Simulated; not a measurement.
SnS:

```
CELL_PARAMETERS angstrom
11.20000 0.00000 0.00000
0.00000 3.98700 0.00000
0.00000 0.00000 4.33400
ATOMIC_POSITIONS crystal
Sn 0.88060 0.75000 0.88020
Sn 0.61940 0.25000 0.38020
Sn 0.38060 0.75000 0.61980
Sn 0.11940 0.25000 0.11980
S 0.14920 0.75000 0.52070
S 0.35080 0.25000 0.02070
S 0.64920 0.75000 0.97930
S 0.85080 0.25000 0.47930
```

| Quantity | Value |
| --- | --- |
| Program | unnamed code |
| Task | relaxation of cell and atoms |
| Functional | BLYP |
| Potentials or basis | built-in PAW |
| Cutoff | 420 eV (not typed: the program's choice for these potentials) |
| k mesh | 3 × 7 × 6 |
| Occupations | fermi-dirac, width 0.05 eV |
| Spin | no spin polarisation |

At the start: volume 24.19 Å³/atom.

Question: Where does the relaxation end?

Answer: It ends after 14 steps and the volume is 32.46 Å³/atom (+34.2 %); space group Pnma (No. 62, to 0.05 Å).

Step by step:
```csv
step,energy change (eV),largest force (eV/Å),volume (Å³)
1,0.0000,0.1878,193.53
2,-0.5592,0.2351,222.19
3,-0.6349,0.0711,230.23
4,-0.6839,0.0910,243.69
5,-0.6947,0.0912,250.15
6,-0.6978,0.0409,250.28
7,-0.6992,0.0095,249.83
8,-0.6994,0.0027,249.81
9,-0.7189,0.0026,249.81
10,-0.7213,0.0066,253.27
11,-0.7219,0.0039,256.73
12,-0.7220,0.0044,258.02
13,-0.7220,0.0045,259.66
14,-0.7232,0.0044,259.66
```

Final structure:
```yaml
crystal:
  lattice:
    - [12.92822, 0.00000, 0.00000]
    - [0.00000, 4.05251, 0.00000]
    - [0.00000, 0.00000, 4.95613]
  atoms:
    - { symbol: Sn, position: [0.86265, 0.75000, 0.82784] }
    - { symbol: Sn, position: [0.63735, 0.25000, 0.32784] }
    - { symbol: Sn, position: [0.36265, 0.75000, 0.67216] }
    - { symbol: Sn, position: [0.13735, 0.25000, 0.17216] }
    - { symbol: S, position: [0.16384, 0.75000, 0.52452] }
    - { symbol: S, position: [0.33616, 0.25000, 0.02452] }
    - { symbol: S, position: [0.66384, 0.75000, 0.97548] }
    - { symbol: S, position: [0.83616, 0.25000, 0.47548] }
```

Caveat: the volume moved by over 15 %; the plane-wave basis is chosen anew once the cell has moved, so the energies of steps on either side of that aren't comparable; this functional lacks dispersion, which binds the layers, so the pressure and a relaxed spacing across them are unreliable, and here the layers came unbound; the volume moved by +34 % from the deposited cell, more than functionals usually miss; the PAW data sets come from PBE, with cores solved anew for the run's functional, which leaves a small shift of forces and pressure.

Cost: the BLYP cell relaxation behind this (8 atoms in its input) took 90 s on 4 threads of Intel Xeon at 2.7 GHz, with a peak memory of 0.87 GiB. Command: `dft run input.yaml --threads 4 --pin off --max-ram 11264MiB --backend cpu --events-out ev --progress --plain --runs-dir out`. The host was shared, so the time is rough. The program was a development build.
